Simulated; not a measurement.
# Field gradients of Si3N4 from run to run

Cell of run 1: a structure deposited in the COD.

Space group P31c (No. 159); a = 7.7696, c = 5.6318 Å, γ = 120.00°.

```
site  Wyckoff  site symmetry       x       y       z
 Si1       6c              1  0.0805  0.5093  0.6914
 Si7       6c              1  0.2535  0.1693  0.4709
 N13       2a            3..  0.0000  0.0000  0.5000
 N15       2b            3..  0.3333  0.6667  0.6402
 N17       6c              1  0.6570  0.6128  0.4648
 N23       6c              1  0.3128  0.3159  0.7356
```

One atom of each set is listed.

Relaxed positions (PBE, cell held):

Si1 (0.0823, 0.5120, 0.6910)
Si7 (0.2535, 0.1675, 0.4841)
N13 (0.0000, 0.0000, 0.4851)
N15 (0.3333, 0.6667, 0.6331)
N17 (0.6557, 0.6101, 0.4639)
N23 (0.3158, 0.3186, 0.7309)

All runs are DFT with the program (plane waves and PAW, scalar-relativistic unless spin–orbit coupling is named, Γ-centred meshes, Fermi–Dirac smearing where given) in this cell.

Run 1: PBE, atoms as given; 420 eV, 4×4×5 k-points, smearing 0.02 eV.
Run 2: PBE, atoms relaxed; 420 eV, 4×4×5 k-points, smearing 0.02 eV.
Run 3: r2SCAN, at the relaxed atoms; 500 eV, 4×4×5 k-points, smearing 0.02 eV.

```tsv
run	Si1 V_zz (η)	Si7 V_zz (η)	N15 V_zz (η)	N17 V_zz (η)	N23 V_zz (η)
1	2.22 (0.82)	-3.00 (0.63)	-4.09 (0.00)	-4.53 (0.21)	-4.27 (0.05)
2	1.54 (1.00)	0.88 (0.72)	-3.83 (0.00)	-4.59 (0.12)	-4.43 (0.11)
3	?	?	?	?	?
```

V_zz in 10²¹ V/m²; 5 of the 6 sets of like atoms are followed.

Question: Estimate the row of run 3.

Answer: Si1: 1.57 (0.99); Si7: 0.89 (0.75); N15: -3.77 (0.00); N17: -4.56 (0.12); N23: -4.46 (0.11). It lies nearest to run 2, from whose tensors on these sites it differs by 0.06 at most (largest principal value of the difference, on N15). Taken one at a time, the positions of the atoms (as given or relaxed) move the tensors on these sites by up to 3.70 (largest principal value of the change, on Si7), the functional (r2SCAN with its higher cutoff) by 0.06 (N15).

The database entry as given showed forces above 3 eV/Å or a pressure above 30 GPa, though relaxing it moves no atom far. In run 1 the atoms aren't at the calculated equilibrium (largest force 3.2 eV/Å). The cell isn't the equilibrium one in run 1 (calculated pressure 5 GPa, with larger principal stresses), and the entry's cell may itself be off.

Run times: 3 timed runs behind this (inputs of 28 atoms) needed 60 s to 2.6 min of wall time each, on one thread of Arm Neoverse V2. Launch command: `dft run input.yaml --threads 1 --pin off --max-ram 2560MiB --backend cpu --events-out ev --progress --plain --runs-dir out`. The hosts were shared, and the program was a development build.
